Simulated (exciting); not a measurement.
Set up this calculation in exciting sodium, as an ASE script.

* Task: band structure
* Functional: HTBS
* Dispersion: TS
* Potentials or basis: all-electron LAPW+lo, shipped species files, valence relativity iora*
* rgkmax: 8
* k mesh: 7 × 7 × 7
* Occupations: methfessel-paxton, width 0.01 eV
* Spin: no spin polarisation
* outputlevel: normal
* gmaxvr (cutoff of density and potential): 14 1/bohr
* lmaxapw (and lmaxmat): 10
* lmaxvr: 8
* nempty: 16
* Valence relativity: iora*
* epsengy: 1e-05 Ha
* epspot: 1e-05 Ha
* maxscl: 60
* Muffin-tin radii: Pt 2.3, Sn 2.3 bohr

The structure of Sn2Pt lies in Sn2Pt.cif:

```cif
data_Sn2Pt
_cell_length_a 6.42500000
_cell_length_b 6.42500000
_cell_length_c 6.42500000
_cell_angle_alpha 90.00000000
_cell_angle_beta 90.00000000
_cell_angle_gamma 90.00000000
_space_group_name_H-M_alt 'Fm-3m'
_space_group_name_Hall '-F 4 2 3'
_space_group_IT_number 225
loop_
_space_group_symop_operation_xyz
'x,y,z'
'-x,-y,-z'
'-y,x,z'
'y,-x,-z'
'-x,-y,z'
'x,y,-z'
'y,-x,z'
'-y,x,-z'
'x,-y,-z'
'-x,y,z'
'-y,-x,-z'
'y,x,z'
'-x,y,-z'
'x,-y,z'
'y,x,-z'
'-y,-x,z'
'z,x,y'
'-z,-x,-y'
'z,-y,x'
'-z,y,-x'
'z,-x,-y'
'-z,x,y'
'z,y,-x'
'-z,-y,x'
'-z,x,-y'
'z,-x,y'
'-z,-y,-x'
'z,y,x'
'-z,-x,y'
'z,x,-y'
'-z,y,x'
'z,-y,-x'
'y,z,x'
'-y,-z,-x'
'x,z,-y'
'-x,-z,y'
'-y,z,-x'
'y,-z,x'
'-x,z,y'
'x,-z,-y'
'-y,-z,x'
'y,z,-x'
'-x,-z,-y'
'x,z,y'
'y,-z,-x'
'-y,z,x'
'x,-z,y'
'-x,z,-y'
'x,y+1/2,z+1/2'
'-x,-y+1/2,-z+1/2'
'-y,x+1/2,z+1/2'
'y,-x+1/2,-z+1/2'
'-x,-y+1/2,z+1/2'
'x,y+1/2,-z+1/2'
'y,-x+1/2,z+1/2'
'-y,x+1/2,-z+1/2'
'x,-y+1/2,-z+1/2'
'-x,y+1/2,z+1/2'
'-y,-x+1/2,-z+1/2'
'y,x+1/2,z+1/2'
'-x,y+1/2,-z+1/2'
'x,-y+1/2,z+1/2'
'y,x+1/2,-z+1/2'
'-y,-x+1/2,z+1/2'
'z,x+1/2,y+1/2'
'-z,-x+1/2,-y+1/2'
'z,-y+1/2,x+1/2'
'-z,y+1/2,-x+1/2'
'z,-x+1/2,-y+1/2'
'-z,x+1/2,y+1/2'
'z,y+1/2,-x+1/2'
'-z,-y+1/2,x+1/2'
'-z,x+1/2,-y+1/2'
'z,-x+1/2,y+1/2'
'-z,-y+1/2,-x+1/2'
'z,y+1/2,x+1/2'
'-z,-x+1/2,y+1/2'
'z,x+1/2,-y+1/2'
'-z,y+1/2,x+1/2'
'z,-y+1/2,-x+1/2'
'y,z+1/2,x+1/2'
'-y,-z+1/2,-x+1/2'
'x,z+1/2,-y+1/2'
'-x,-z+1/2,y+1/2'
'-y,z+1/2,-x+1/2'
'y,-z+1/2,x+1/2'
'-x,z+1/2,y+1/2'
'x,-z+1/2,-y+1/2'
'-y,-z+1/2,x+1/2'
'y,z+1/2,-x+1/2'
'-x,-z+1/2,-y+1/2'
'x,z+1/2,y+1/2'
'y,-z+1/2,-x+1/2'
'-y,z+1/2,x+1/2'
'x,-z+1/2,y+1/2'
'-x,z+1/2,-y+1/2'
'x+1/2,y,z+1/2'
'-x+1/2,-y,-z+1/2'
'-y+1/2,x,z+1/2'
'y+1/2,-x,-z+1/2'
'-x+1/2,-y,z+1/2'
'x+1/2,y,-z+1/2'
'y+1/2,-x,z+1/2'
'-y+1/2,x,-z+1/2'
'x+1/2,-y,-z+1/2'
'-x+1/2,y,z+1/2'
'-y+1/2,-x,-z+1/2'
'y+1/2,x,z+1/2'
'-x+1/2,y,-z+1/2'
'x+1/2,-y,z+1/2'
'y+1/2,x,-z+1/2'
'-y+1/2,-x,z+1/2'
'z+1/2,x,y+1/2'
'-z+1/2,-x,-y+1/2'
'z+1/2,-y,x+1/2'
'-z+1/2,y,-x+1/2'
'z+1/2,-x,-y+1/2'
'-z+1/2,x,y+1/2'
'z+1/2,y,-x+1/2'
'-z+1/2,-y,x+1/2'
'-z+1/2,x,-y+1/2'
'z+1/2,-x,y+1/2'
'-z+1/2,-y,-x+1/2'
'z+1/2,y,x+1/2'
'-z+1/2,-x,y+1/2'
'z+1/2,x,-y+1/2'
'-z+1/2,y,x+1/2'
'z+1/2,-y,-x+1/2'
'y+1/2,z,x+1/2'
'-y+1/2,-z,-x+1/2'
'x+1/2,z,-y+1/2'
'-x+1/2,-z,y+1/2'
'-y+1/2,z,-x+1/2'
'y+1/2,-z,x+1/2'
'-x+1/2,z,y+1/2'
'x+1/2,-z,-y+1/2'
'-y+1/2,-z,x+1/2'
'y+1/2,z,-x+1/2'
'-x+1/2,-z,-y+1/2'
'x+1/2,z,y+1/2'
'y+1/2,-z,-x+1/2'
'-y+1/2,z,x+1/2'
'x+1/2,-z,y+1/2'
'-x+1/2,z,-y+1/2'
'x+1/2,y+1/2,z'
'-x+1/2,-y+1/2,-z'
'-y+1/2,x+1/2,z'
'y+1/2,-x+1/2,-z'
'-x+1/2,-y+1/2,z'
'x+1/2,y+1/2,-z'
'y+1/2,-x+1/2,z'
'-y+1/2,x+1/2,-z'
'x+1/2,-y+1/2,-z'
'-x+1/2,y+1/2,z'
'-y+1/2,-x+1/2,-z'
'y+1/2,x+1/2,z'
'-x+1/2,y+1/2,-z'
'x+1/2,-y+1/2,z'
'y+1/2,x+1/2,-z'
'-y+1/2,-x+1/2,z'
'z+1/2,x+1/2,y'
'-z+1/2,-x+1/2,-y'
'z+1/2,-y+1/2,x'
'-z+1/2,y+1/2,-x'
'z+1/2,-x+1/2,-y'
'-z+1/2,x+1/2,y'
'z+1/2,y+1/2,-x'
'-z+1/2,-y+1/2,x'
'-z+1/2,x+1/2,-y'
'z+1/2,-x+1/2,y'
'-z+1/2,-y+1/2,-x'
'z+1/2,y+1/2,x'
'-z+1/2,-x+1/2,y'
'z+1/2,x+1/2,-y'
'-z+1/2,y+1/2,x'
'z+1/2,-y+1/2,-x'
'y+1/2,z+1/2,x'
'-y+1/2,-z+1/2,-x'
'x+1/2,z+1/2,-y'
'-x+1/2,-z+1/2,y'
'-y+1/2,z+1/2,-x'
'y+1/2,-z+1/2,x'
'-x+1/2,z+1/2,y'
'x+1/2,-z+1/2,-y'
'-y+1/2,-z+1/2,x'
'y+1/2,z+1/2,-x'
'-x+1/2,-z+1/2,-y'
'x+1/2,z+1/2,y'
'y+1/2,-z+1/2,-x'
'-y+1/2,z+1/2,x'
'x+1/2,-z+1/2,y'
'-x+1/2,z+1/2,-y'
loop_
_atom_site_label
_atom_site_type_symbol
_atom_site_symmetry_multiplicity
_atom_site_Wyckoff_symbol
_atom_site_fract_x
_atom_site_fract_y
_atom_site_fract_z
_atom_site_occupancy
Pt1 Pt 4 a 0.0000000000 0.0000000000 0.0000000000 1
Sn1 Sn 8 c 0.2500000000 0.2500000000 0.7500000000 1
```

The input as run:

run_exciting.py

```python
import subprocess
import xml.etree.ElementTree as ET
from ase.io import read
from ase.units import Bohr

atoms = read("Sn2Pt.cif")
import spglib
from ase import Atoms
cell, positions, numbers = spglib.find_primitive((atoms.cell[:], atoms.get_scaled_positions(), atoms.numbers), symprec=1e-5)
atoms = Atoms(numbers, cell=cell, scaled_positions=positions, pbc=True)
rmt = {'Pt': 2.3, 'Sn': 2.3}  # bohr
tasks = """
<groundstate do="fromscratch" ngridk="7 7 7" rgkmax="8" gmaxvr="14" lmaxapw="10" lmaxmat="10" lmaxvr="8" stype="Methfessel-Paxton 1" swidth="0.00036749" nempty="16" ValenceRelativity="iora*" epsengy="1e-05" epspot="1e-05" maxscl="60" outputlevel="normal">
  <libxc exchange="XC_GGA_X_HTBS" correlation="XC_GGA_C_PBE"/>
</groundstate>
<properties>
  <bandstructure>
    <plot1d>
      <path steps="120">
        <point coord="0 0 0" label="G"/>
        <point coord="0.5 0 0.5" label="X"/>
        <point coord="0.5 0.25 0.75" label="W"/>
        <point coord="0.375 0.375 0.75" label="K"/>
        <point coord="0 0 0" label="G"/>
        <point coord="0.5 0.5 0.5" label="L"/>
        <point coord="0.625 0.25 0.625" label="U"/>
        <point coord="0.5 0.25 0.75" label="W"/>
        <point coord="0.5 0.5 0.5" label="L"/>
        <point coord="0.375 0.375 0.75" label="K" breakafter="true"/>
        <point coord="0.625 0.25 0.625" label="U"/>
        <point coord="0.5 0 0.5" label="X"/>
      </path>
    </plot1d>
  </bandstructure>
  <chargedensityplot>
    <plot3d>
      <box grid="23 23 23">
        <origin coord="0 0 0"/>
        <point coord="1 0 0"/>
        <point coord="0 1 0"/>
        <point coord="0 0 1"/>
      </box>
    </plot3d>
  </chargedensityplot>
  <elfplot>
    <plot3d>
      <box grid="23 23 23">
        <origin coord="0 0 0"/>
        <point coord="1 0 0"/>
        <point coord="0 1 0"/>
        <point coord="0 0 1"/>
      </box>
    </plot3d>
  </elfplot>
  <exccplot>
    <plot3d>
      <box grid="23 23 23">
        <origin coord="0 0 0"/>
        <point coord="1 0 0"/>
        <point coord="0 1 0"/>
        <point coord="0 0 1"/>
      </box>
    </plot3d>
  </exccplot>
  <TSvdW/>
</properties>
"""

root = ET.Element("input")
ET.SubElement(root, "title").text = "Sn2Pt"
structure = ET.SubElement(root, "structure", speciespath="./", tshift="false")
crystal = ET.SubElement(structure, "crystal", scale="1.0")
for vector in atoms.cell / Bohr:
    ET.SubElement(crystal, "basevect").text = " ".join(f"{x:.12f}" for x in vector)
symbols = atoms.get_chemical_symbols()
for element in dict.fromkeys(symbols):
    species = ET.SubElement(structure, "species", speciesfile=element + ".xml", rmt=str(rmt[element]))
    for symbol, position in zip(symbols, atoms.get_scaled_positions(wrap=False)):
        if symbol == element:
            ET.SubElement(species, "atom", coord=" ".join(f"{x:.12f}" for x in position))
root.extend(ET.fromstring("<tasks>" + tasks + "</tasks>"))
ET.indent(root)
ET.ElementTree(root).write("input.xml")
subprocess.run(["exciting_smp"], check=True)
```

Potentials or basis: all-electron LAPW+lo, shipped species files, valence relativity iora*.

Command:

```console
$ OMP_NUM_THREADS=1 python run_exciting.py
```

It gave:

```
Band gap on the k mesh                            : none (metal or under the smearing width)
All electrons inside the program's atomic spheres : Pt 75.84; Sn 47.39 (radii Pt 2.3, Sn 2.3 bohr)
Dispersion energy per atom                        : -0.427 eV
```

Caveat: the dispersion energy is computed afterwards and isn't part of the total energy; spin-orbit coupling is left out, which moves the levels of the heavy elements.

Run time: 4.8 min on 1 thread of Arm Neoverse V1 (shared host), peak memory 0.18 GiB.
